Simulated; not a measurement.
Space group P2_1/c (No. 14). a = 5.161 Å, b = 5.212 Å, c = 5.352 Å, α = 90.00°, β = 99.65°, γ = 90.00°
```csv
atom,site,symmetry,x,y,z
Hf,4e,1,0.2757,0.0429,0.2084
O,4e,1,0.4491,0.7572,0.4767
O,4e,1,0.0672,0.3287,0.3484
```

Equation of state of this HfO₂ structure (not necessarily the ground state), with shape and atoms relaxed at each volume where symmetry leaves them free. Computed with DFT PBE, scalar-relativistic, plane waves, PAW.

Cutoff 420 eV; k points 6×6×6 on the computed 12-atom cell (Γ-centred); Gaussian smearing, width 0.02 eV; no spin polarisation.

| V (Å³/atom) | E − E(largest V) (meV/atom) | P (GPa) | gap on mesh (eV) |
| --- | --- | --- | --- |
| 10.763 | 31.13 | 16.35 | 4.64 |
| 11.117 | 1.23 | 10.76 | 4.35 |
| 11.472 | -16.84 | 5.65 | 4.08 |
| 11.827 | -23.21 | 0.00 | 4.04 |
| 12.182 | -17.04 | -5.45 | 4.06 |
| 12.537 | 0.00 | -9.59 | 4.13 |

**Question.** Fit a third-order Birch–Murnaghan equation to E(V).

**Answer.** V0 = 11.83 Å³/atom, B0 = 179 GPa, B0' = -0.3. B0' is unusual or poorly fixed by this range.

Spin-orbit coupling is left out, which matters for the bands of heavy elements.

The gaps are read on the mesh, which can miss the band edges, so they can be too wide.

Wall-clock times with 12 atoms in the input, where recorded: PBE fixed-volume relaxation (2 runs), 1.8 to 4.1 min each on 2 to 4 threads; PBE cell relaxation, 4.8 min on 2 threads. They ran on Arm Neoverse V2 or virtual AMD Turin (Zen 5). This isn't a like-for-like benchmark. The hosts were shared, so the times are rough. The program was a development build.
